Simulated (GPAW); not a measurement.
# AlAs (F-43m) in GPAW: a series of runs

The runs below take AlAs through dielectric tensor, with PBEsol, PBE.

Program: GPAW 26.7.0. These are calculated values, not measurements. Logs are shortened: lines on timing, memory, paths and dates and some standing lists are left out, and cuts for length are marked. The log counts tension as positive stress, the text compression.

**Measured values to compare with.**

From a printed reference work, textbook, for a bulk crystal of AlAs: high-frequency dielectric constant 8.16.

The results are compared with them further down.

### 1 Starting point

The structure is cubic, space group F-43m (No. 216). Conventional cell: a = 5.661 Å, b = 5.661 Å, c = 5.661 Å, α = 90.00°, β = 90.00°, γ = 90.00°. As (site symmetry -43m) is surrounded by 4 Al at 2.45 Å. Al (site symmetry -43m) has 4 As at 2.45 Å as nearest neighbours.

### 2 Dielectric tensor, PBEsol

run.py

```python
import numpy as np
from ase import Atoms
from ase.dft.bandgap import bandgap
from ase.io import write
from gpaw import GPAW, PW, setup_paths
from gpaw.response.df import DielectricFunction

setup_paths.insert(0, '.')

atoms = Atoms(['As', 'Al'],
              cell=[[0.0, 2.8304, 2.8304],
                    [2.8304, 0.0, 2.8304],
                    [2.8304, 2.8304, 0.0]],
              scaled_positions=[[0.75, 0.75, 0.75],
                                [0.0, 0.0, 0.0]],
              pbc=True)

calc = GPAW(mode=PW(400),
            xc='PBEsol',
            kpts={'size': (7, 7, 7), 'gamma': True},
            occupations={'name': 'fermi-dirac', 'width': 0.001},
            nbands=11,
            convergence={'density': 1e-06},
            maxiter=150,
            txt='gpaw.txt')
atoms.calc = calc
energy = atoms.get_potential_energy()
calc.write('gs.gpw')
write('result.traj', atoms)
print(f'Energy: {energy:.6f} eV')
print('Fermi level:', round(calc.get_fermi_level(), 4), 'eV')
print(f'Gap: {bandgap(calc)[0]:.4f} eV, direct: {bandgap(calc, direct=True)[0]:.4f} eV')

for size in [(20, 20, 20)]:
    name = 'x'.join(str(n) for n in size)
    dense = calc.fixed_density(kpts={'size': size, 'gamma': True},
                               nbands=30, convergence={'bands': 24, 'eigenstates': 1e-7},
                               update_fermi_level=True, txt=f'dense-{name}.txt')
    dense.write(f'{name}.gpw', mode='all')
    df = DielectricFunction(f'{name}.gpw', frequencies=np.array([0.0]), hilbert=False, eta=0.001,
                            ecut=80, nbands=24, intraband=False, txt=f'df-{name}.txt')
    for xc in ['RPA']:
        for direction in ['x', 'y', 'z', [0, 1, 1], [1, 0, 1], [1, 1, 0]]:
            e0, e = df.get_macroscopic_dielectric_constant(xc=xc, direction=direction)
            print(f'{name} {xc} {direction}: {e0:.4f} without, {e:.4f} with local fields')
```

Potentials or basis: PAW data sets generated in the run's folder for this functional, pw.

Run with:

```console
$ gpaw-setup -f PBEsol Al As
$ OMP_NUM_THREADS=1 python run.py
```

gpaw.txt:

```text
__  _  _
 | _ |_)|_||  |
 |__||  | ||/\| - 26.7.0

Input parameters:
  mode=PW(ecut=400.0),
  convergence={'density': 1e-06},
  kpts=MonkhorstPack(size=(7, 7, 7), gamma=True),
  maxiter=150,
  nbands=11,
  occupations=Occupations(name='fermi-dirac', width=0.001),
  xc=XC(name='PBEsol')

Diagonalizing LCAO Hamiltonian
Converting LCAO to pw mode

                    As

       Al

Atoms  # Å, Bohr magnetons
|   | symbol |        x |        y |        z |    initial magnetic moments |
|---|--------|----------|----------|----------|-----------------------------|
| 0 |     As | 4.245600 | 4.245600 | 4.245600 | ( 0.0000,  0.0000,  0.0000) |
| 1 |     Al | 0.000000 | 0.000000 | 0.000000 | ( 0.0000,  0.0000,  0.0000) |

Unit cell  # Å
| periodic |        x |        y |        z |  lengths |    angles |
|----------|----------|----------|----------|----------|-----------|
|      yes | 0.000000 | 2.830400 | 2.830400 | 4.002790 | 60.000000 |
|      yes | 2.830400 | 0.000000 | 2.830400 | 4.002790 | 60.000000 |
|      yes | 2.830400 | 2.830400 | 0.000000 | 4.002790 | 60.000000 |

Number of symmetries: 24
Symmetry operations  # r_c * U_cc + t_c -> r_c
|    | kind |            matrix            |
|----|------|------------------------------|
|  0 |  E   |  1, 0, 0,  0, 1, 0,  0, 0, 1 |
|  1 |  σ   |  1, 0, 0,  0, 0, 1,  0, 1, 0 |
|  2 |  σ   |  1, 0,-1,  0, 1,-1,  0, 0,-1 |
|  3 |  C3  |  1, 0,-1,  0, 0,-1,  0, 1,-1 |
|  4 |  C3  |  1,-1, 0,  0,-1, 1,  0,-1, 0 |
|  5 |  σ   |  1,-1, 0,  0,-1, 0,  0,-1, 1 |
|  6 |  σ   |  0, 1, 0,  1, 0, 0,  0, 0, 1 |
|  7 |  C3  |  0, 1, 0,  0, 0, 1,  1, 0, 0 |
|  8 |  C2  |  0, 1,-1,  1, 0,-1,  0, 0,-1 |
|  9 |  S4  |  0, 1,-1,  0, 0,-1,  1, 0,-1 |
| 10 |  C3  |  0, 0, 1,  1, 0, 0,  0, 1, 0 |
| 11 |  σ   |  0, 0, 1,  0, 1, 0,  1, 0, 0 |
| 12 |  S4  |  0, 0,-1,  1, 0,-1,  0, 1,-1 |
| 13 |  C3  |  0, 0,-1,  0, 1,-1,  1, 0,-1 |
| 14 |  S4  |  0,-1, 1,  1,-1, 0,  0,-1, 0 |
| 15 |  C2  |  0,-1, 1,  0,-1, 0,  1,-1, 0 |
| 16 |  C3  |  0,-1, 0,  1,-1, 0,  0,-1, 1 |
| 17 |  S4  |  0,-1, 0,  0,-1, 1,  1,-1, 0 |
| 18 |  S4  | -1, 1, 0, -1, 0, 1, -1, 0, 0 |
| 19 |  C3  | -1, 1, 0, -1, 0, 0, -1, 0, 1 |
| 20 |  C3  | -1, 0, 1, -1, 1, 0, -1, 0, 0 |
| 21 |  S4  | -1, 0, 1, -1, 0, 0, -1, 1, 0 |
| 22 |  σ   | -1, 0, 0, -1, 1, 0, -1, 0, 1 |
| 23 |  C2  | -1, 0, 0, -1, 0, 1, -1, 1, 0 |

BZ-sampling:
  Number of BZ points: 343
  Number of IBZ points: 20

  Monkhorst-Pack size: [7, 7, 7]
  Monkhorst-Pack shift: [0, 0, 0]

K-points  # in reciprocal-cell coordinates
|     |                                coordinates |     weight |
|-----|--------------------------------------------|------------|
|   0 | (  0.00000000,   0.00000000,   0.00000000) | 0.00291545 |
|   1 | (  0.14285714,   0.14285714,   0.00000000) | 0.01749271 |
|   2 | (  0.14285714,   0.14285714,   0.14285714) | 0.02332362 |
|   3 | (  0.28571429,   0.14285714,   0.14285714) | 0.03498542 |
|   4 | (  0.28571429,   0.28571429,   0.00000000) | 0.01749271 |
|   5 | (  0.28571429,   0.28571429,   0.14285714) | 0.06997085 |
|   6 | (  0.28571429,   0.28571429,   0.28571429) | 0.02332362 |
|   7 | (  0.42857143,  -0.28571429,  -0.28571429) | 0.03498542 |
|   8 | (  0.42857143,   0.28571429,  -0.42857143) | 0.13994169 |
|   9 | (  0.42857143,   0.28571429,  -0.28571429) | 0.06997085 |
| ... |                                            |            |
|  19 | (  0.42857143,   0.42857143,   0.42857143) | 0.02332362 |

Plane wave coefficients: 869
Cutoff: 400.0 eV

Spin-components: 1 (collinear spins)
Bands:           11
Projectors:      10
Spin-degeneracy: 2
Datatype:        complex128

Parallelization:
  kpt:    1
  domain: 1
  band:   1

Density:
  Valence electrons: 8.0
  Components: 1
  Grid points: [20 20 20]
  Charge: 0.0  # |e|

Potential:
  Grid points: [20 20 20]

species:
  As:
    name:    Arsenic
    Z:       33.0
    valence: 5
    core:    28
    charge:  0.0  # [|e|]
    compensation charges:
      type: gauss
      rc: 0.33  # [Å]
      lmax: 2
    cutoffs:
      filter: 1.87  # [Å]
      core: 2.96  # [Å]
    projectors
    | kind |    occ | energy [eV] | rcut [Å] |
    |------|--------|-------------|----------|
    |   4s |  2.000 |     -14.495 |    1.058 |
    |   4p |  3.000 |      -5.197 |    1.058 |
    |    s |        |      12.716 |    1.058 |
    |    p |        |      22.014 |    1.058 |
    |    d |        |       0.000 |    1.058 |

    Using partial waves for As as LCAO basis

  Al:
    name:    Aluminium
    Z:       13.0
    valence: 3
    core:    10
    charge:  0.0  # [|e|]
    compensation charges:
      type: gauss
      rc: 0.34  # [Å]
      lmax: 2
    cutoffs:
      filter: 1.91  # [Å]
      core: 2.36  # [Å]
    projectors
    | kind |    occ | energy [eV] | rcut [Å] |
    |------|--------|-------------|----------|
    |   3s |  2.000 |      -7.715 |    1.085 |
    |   3p |  1.000 |      -2.689 |    1.085 |
    |    s |        |      19.497 |    1.085 |
    |    p |        |      24.522 |    1.085 |
    |    d |        |       0.000 |    1.085 |

    Using partial waves for Al as LCAO basis

Reference energy: -68049.570806  # eV

eigensolver:
  PPCG
  Converge bands: occupied
  niter=2

density mixing:
  MSR1-Mixer
  Pratt-step length: 0.05
  Maximum mixing coefficient: 0.75
  Old densities: 10
  SVD Regularization: 0.005
  Good broyden scale: 1.0
  Trust region scale: 1.0
  Backstep threshold: 4.0
  History deletion threshold: 6.0
  Fourier metric: weight=20.0, sigma=0.015

occupation numbers:
  Fermi-Dirac:
    width: 0.0010  # eV

poisson solver:
  ecut: 3200.0  # eV

xc functional:
  name: PBEsol with 2 nearest neighbor stencil

convergence criteria:
- Maximum integral of absolute [dens]ity change: 1e-06 electrons / valence electron
- Maximum [total energy] change in last 3 cyles: 0.0005 eV / valence electron
- Maximum integral of absolute [eigenst]ate change: 4e-08 eV^2 / valence electron
maximum number of iterations: 150

SCF iterations
|iter     | |      energy | eigst |  dens |
|---------|-|-------------|-------|-------|
|iter:   1| |  -10.201257 | -0.45 |       |
|iter:   2| |  -10.174140 | -2.68 | -0.83 |
|iter:   3| |  -10.043516 | -2.09 | -0.86 |
|iter:   4| |  -10.041935 | -3.53 | -1.49 |
|iter:   5| |  -10.041836c| -4.65 | -2.06 |
|iter:   6| |  -10.041834c| -6.18 | -2.87 |
|iter:   7| |  -10.041834c| -7.82c| -3.80 |
|iter:   8| |  -10.041834c| -8.61c| -4.20 |
|iter:   9| |  -10.041834c| -9.49c| -5.35 |
|iter:  10| |  -10.041834c|-10.01c| -5.83 |
|iter:  11| |  -10.041834c|-11.03c| -6.96c|

Converged in 11 steps
Energy contributions relative to reference atoms: (reference = -68049.570806)

Energy contributions:
  Kinetic:          19.070751
  Coulomb:         -17.010887
  Zero:             -0.018732
  External:          0.000000
  Xc:              -12.082966
  Entropy:          -0.000000
  Spinorbit:         0.000000
  ----------------------------
  Free energy:     -10.041834
  Extrapolated:    -10.041834

dipole moment: (-6.357684, -6.357684, -6.357684)  # |e|*Ang

Fermi level: 4.995
Eigenvalues  # (at kpt = [0.000, 0.000, 0.000])
| band index |      eig [eV] | occ [0-2] |
|------------|---------------|-----------|
|          0 |        -7.666 |     2.000 |
|          1 |         4.218 |     2.000 |
|          2 |         4.218 |     2.000 |
|          3 |         4.218 |     2.000 |
|          4 |         6.194 |     0.000 |
|          5 |         8.483 |     0.000 |
|          6 |         8.483 |     0.000 |
|          7 |         8.483 |     0.000 |
|          8 |        12.967 |     0.000 |
|          9 |        13.239 |     0.000 |
|         10 |        13.239 |     0.000 |

Gap: 1.433 eV
Transition (v -> c):
  (s=0, k=0, n=3, [0.00, 0.00, 0.00]) -> (s=0, k=16, n=4, [0.43, 0.43, 0.00])
Direct/indirect transitions are different
Direct gap: 1.975 eV
Transition at: (s=0, k=0, n=3, [0.00, 0.00, 0.00])
# Writing to gs.gpw (mode='')
```

Wall time 100 s (1 thread of Arm Neoverse V1, shared host); peak memory 0.39 GiB.

Results:

```
Free energy                             : -10.0418 eV
Band gap on the k mesh                  : 1.43 eV, indirect (least direct gap 1.98 eV)
Electronic dielectric tensor (diagonal) : 8.78
```

Electronic dielectric tensor:
```
8.78 0.00 0.00
0.00 8.78 0.00
0.00 0.00 8.78
```

Caveat: the long-wavelength limit can be off by a per cent or two.

### 3 Dielectric tensor, PBE

Changes to run.py since step 2:

```diff
@@ -4,6 +4,4 @@
 from ase.io import write
-from gpaw import GPAW, PW, setup_paths
+from gpaw import GPAW, PW
 from gpaw.response.df import DielectricFunction
-
-setup_paths.insert(0, '.')
 
@@ -18,3 +16,3 @@
 calc = GPAW(mode=PW(400),
-            xc='PBEsol',
+            xc='PBE',
             kpts={'size': (7, 7, 7), 'gamma': True},
```

Potentials or basis: GPAW PAW data sets (gpaw-data 1.2.1), pw.

Run with:

```console
$ OMP_NUM_THREADS=1 python run.py
```

gpaw.txt:

```text
__  _  _
 | _ |_)|_||  |
 |__||  | ||/\| - 26.7.0

Input parameters:
  mode=PW(ecut=400.0),
  convergence={'density': 1e-06},
  kpts=MonkhorstPack(size=(7, 7, 7), gamma=True),
  maxiter=150,
  nbands=11,
  occupations=Occupations(name='fermi-dirac', width=0.001),
  xc=XC(name='PBE')

Diagonalizing LCAO Hamiltonian
Converting LCAO to pw mode

                    As

       Al

Atoms  # Å, Bohr magnetons
|   | symbol |        x |        y |        z |    initial magnetic moments |
|---|--------|----------|----------|----------|-----------------------------|
| 0 |     As | 4.245600 | 4.245600 | 4.245600 | ( 0.0000,  0.0000,  0.0000) |
| 1 |     Al | 0.000000 | 0.000000 | 0.000000 | ( 0.0000,  0.0000,  0.0000) |

Unit cell  # Å
| periodic |        x |        y |        z |  lengths |    angles |
|----------|----------|----------|----------|----------|-----------|
|      yes | 0.000000 | 2.830400 | 2.830400 | 4.002790 | 60.000000 |
|      yes | 2.830400 | 0.000000 | 2.830400 | 4.002790 | 60.000000 |
|      yes | 2.830400 | 2.830400 | 0.000000 | 4.002790 | 60.000000 |

Number of symmetries: 24
Symmetry operations  # r_c * U_cc + t_c -> r_c
|    | kind |            matrix            |
|----|------|------------------------------|
|  0 |  E   |  1, 0, 0,  0, 1, 0,  0, 0, 1 |
|  1 |  σ   |  1, 0, 0,  0, 0, 1,  0, 1, 0 |
|  2 |  σ   |  1, 0,-1,  0, 1,-1,  0, 0,-1 |
|  3 |  C3  |  1, 0,-1,  0, 0,-1,  0, 1,-1 |
|  4 |  C3  |  1,-1, 0,  0,-1, 1,  0,-1, 0 |
|  5 |  σ   |  1,-1, 0,  0,-1, 0,  0,-1, 1 |
|  6 |  σ   |  0, 1, 0,  1, 0, 0,  0, 0, 1 |
|  7 |  C3  |  0, 1, 0,  0, 0, 1,  1, 0, 0 |
|  8 |  C2  |  0, 1,-1,  1, 0,-1,  0, 0,-1 |
|  9 |  S4  |  0, 1,-1,  0, 0,-1,  1, 0,-1 |
| 10 |  C3  |  0, 0, 1,  1, 0, 0,  0, 1, 0 |
| 11 |  σ   |  0, 0, 1,  0, 1, 0,  1, 0, 0 |
| 12 |  S4  |  0, 0,-1,  1, 0,-1,  0, 1,-1 |
| 13 |  C3  |  0, 0,-1,  0, 1,-1,  1, 0,-1 |
| 14 |  S4  |  0,-1, 1,  1,-1, 0,  0,-1, 0 |
| 15 |  C2  |  0,-1, 1,  0,-1, 0,  1,-1, 0 |
| 16 |  C3  |  0,-1, 0,  1,-1, 0,  0,-1, 1 |
| 17 |  S4  |  0,-1, 0,  0,-1, 1,  1,-1, 0 |
| 18 |  S4  | -1, 1, 0, -1, 0, 1, -1, 0, 0 |
| 19 |  C3  | -1, 1, 0, -1, 0, 0, -1, 0, 1 |
| 20 |  C3  | -1, 0, 1, -1, 1, 0, -1, 0, 0 |
| 21 |  S4  | -1, 0, 1, -1, 0, 0, -1, 1, 0 |
| 22 |  σ   | -1, 0, 0, -1, 1, 0, -1, 0, 1 |
| 23 |  C2  | -1, 0, 0, -1, 0, 1, -1, 1, 0 |

BZ-sampling:
  Number of BZ points: 343
  Number of IBZ points: 20

  Monkhorst-Pack size: [7, 7, 7]
  Monkhorst-Pack shift: [0, 0, 0]

K-points  # in reciprocal-cell coordinates
|     |                                coordinates |     weight |
|-----|--------------------------------------------|------------|
|   0 | (  0.00000000,   0.00000000,   0.00000000) | 0.00291545 |
|   1 | (  0.14285714,   0.14285714,   0.00000000) | 0.01749271 |
|   2 | (  0.14285714,   0.14285714,   0.14285714) | 0.02332362 |
|   3 | (  0.28571429,   0.14285714,   0.14285714) | 0.03498542 |
|   4 | (  0.28571429,   0.28571429,   0.00000000) | 0.01749271 |
|   5 | (  0.28571429,   0.28571429,   0.14285714) | 0.06997085 |
|   6 | (  0.28571429,   0.28571429,   0.28571429) | 0.02332362 |
|   7 | (  0.42857143,  -0.28571429,  -0.28571429) | 0.03498542 |
|   8 | (  0.42857143,   0.28571429,  -0.42857143) | 0.13994169 |
|   9 | (  0.42857143,   0.28571429,  -0.28571429) | 0.06997085 |
| ... |                                            |            |
|  19 | (  0.42857143,   0.42857143,   0.42857143) | 0.02332362 |

Plane wave coefficients: 869
Cutoff: 400.0 eV

Spin-components: 1 (collinear spins)
Bands:           11
Projectors:      10
Spin-degeneracy: 2
Datatype:        complex128

Parallelization:
  kpt:    1
  domain: 1
  band:   1

Density:
  Valence electrons: 8.0
  Components: 1
  Grid points: [20 20 20]
  Charge: 0.0  # |e|

Potential:
  Grid points: [20 20 20]

species:
  As:
    name:    Arsenic
    Z:       33.0
    valence: 5
    core:    28
    charge:  0.0  # [|e|]
    compensation charges:
      type: gauss
      rc: 0.33  # [Å]
      lmax: 2
    cutoffs:
      filter: 1.87  # [Å]
      core: 2.96  # [Å]
    projectors
    | kind |    occ | energy [eV] | rcut [Å] |
    |------|--------|-------------|----------|
    |   4s |  2.000 |     -14.487 |    1.058 |
    |   4p |  3.000 |      -5.196 |    1.058 |
    |    s |        |      12.725 |    1.058 |
    |    p |        |      22.016 |    1.058 |
    |    d |        |       0.000 |    1.058 |

    Using partial waves for As as LCAO basis

  Al:
    name:    Aluminium
    Z:       13.0
    valence: 3
    core:    10
    charge:  0.0  # [|e|]
    compensation charges:
      type: gauss
      rc: 0.34  # [Å]
      lmax: 2
    cutoffs:
      filter: 1.91  # [Å]
      core: 2.36  # [Å]
    projectors
    | kind |    occ | energy [eV] | rcut [Å] |
    |------|--------|-------------|----------|
    |   3s |  2.000 |      -7.753 |    1.085 |
    |   3p |  1.000 |      -2.712 |    1.085 |
    |    s |        |      19.459 |    1.085 |
    |    p |        |      24.499 |    1.085 |
    |    d |        |       0.000 |    1.085 |

    Using partial waves for Al as LCAO basis

Reference energy: -68106.396865  # eV

eigensolver:
  PPCG
  Converge bands: occupied
  niter=2

density mixing:
  MSR1-Mixer
  Pratt-step length: 0.05
  Maximum mixing coefficient: 0.75
  Old densities: 10
  SVD Regularization: 0.005
  Good broyden scale: 1.0
  Trust region scale: 1.0
  Backstep threshold: 4.0
  History deletion threshold: 6.0
  Fourier metric: weight=20.0, sigma=0.015

occupation numbers:
  Fermi-Dirac:
    width: 0.0010  # eV

poisson solver:
  ecut: 3200.0  # eV

xc functional:
  name: PBE with 2 nearest neighbor stencil

convergence criteria:
- Maximum integral of absolute [dens]ity change: 1e-06 electrons / valence electron
- Maximum [total energy] change in last 3 cyles: 0.0005 eV / valence electron
- Maximum integral of absolute [eigenst]ate change: 4e-08 eV^2 / valence electron
maximum number of iterations: 150

SCF iterations
|iter     | |      energy | eigst |  dens |
|---------|-|-------------|-------|-------|
|iter:   1| |   -9.473902 | -0.45 |       |
|iter:   2| |   -9.449633 | -2.66 | -0.83 |
|iter:   3| |   -9.346137 | -2.06 | -0.86 |
|iter:   4| |   -9.347230 | -3.50 | -1.46 |
|iter:   5| |   -9.347393c| -4.57 | -2.02 |
|iter:   6| |   -9.347403c| -6.14 | -2.83 |
|iter:   7| |   -9.347404c| -7.71c| -3.76 |
|iter:   8| |   -9.347404c| -8.56c| -4.18 |
|iter:   9| |   -9.347404c| -9.16c| -5.27 |
|iter:  10| |   -9.347404c| -9.47c| -5.72 |
|iter:  11| |   -9.347404c|-10.69c| -6.83c|

Converged in 11 steps
Energy contributions relative to reference atoms: (reference = -68106.396865)

Energy contributions:
  Kinetic:          19.522980
  Coulomb:         -17.295910
  Zero:             -0.015623
  External:          0.000000
  Xc:              -11.558851
  Entropy:          -0.000000
  Spinorbit:         0.000000
  ----------------------------
  Free energy:      -9.347404
  Extrapolated:     -9.347404

dipole moment: (-6.361026, -6.361026, -6.361026)  # |e|*Ang

Fermi level: 5.092
Eigenvalues  # (at kpt = [0.000, 0.000, 0.000])
| band index |      eig [eV] | occ [0-2] |
|------------|---------------|-----------|
|          0 |        -7.550 |     2.000 |
|          1 |         4.311 |     2.000 |
|          2 |         4.311 |     2.000 |
|          3 |         4.311 |     2.000 |
|          4 |         6.375 |     0.000 |
|          5 |         8.603 |     0.000 |
|          6 |         8.603 |     0.000 |
|          7 |         8.603 |     0.000 |
|          8 |        13.223 |     0.000 |
|          9 |        13.347 |     0.000 |
|         10 |        13.347 |     0.000 |

Gap: 1.542 eV
Transition (v -> c):
  (s=0, k=0, n=3, [0.00, 0.00, 0.00]) -> (s=0, k=16, n=4, [0.43, 0.43, 0.00])
Direct/indirect transitions are different
Direct gap: 2.064 eV
Transition at: (s=0, k=0, n=3, [0.00, 0.00, 0.00])
# Writing to gs.gpw (mode='')
```

Wall time 100 s (1 thread of Arm Neoverse V1, shared host); peak memory 0.39 GiB.

What came out:

| Property | Result |
| --- | --- |
| Free energy | -9.3474 eV |
| Band gap on the k mesh | 1.54 eV, indirect (least direct gap 2.06 eV) |
| Electronic dielectric tensor (diagonal) | 8.51 |

Electronic dielectric tensor:
```
8.51 0.00 0.00
0.00 8.51 0.00
0.00 0.00 8.51
```

Caveat: the long-wavelength limit can be off by a per cent or two.

### 4 Comparison with measurements

Step 2. Against the measured high-frequency dielectric constant of AlAs, 8.16 (a printed reference work, textbook), the calculated 8.78 is off by +7.6 %.

Step 3. Measured high-frequency dielectric constant of AlAs: 8.16 (a printed reference work, textbook). This calculation gives 8.51 (+4.3 %).
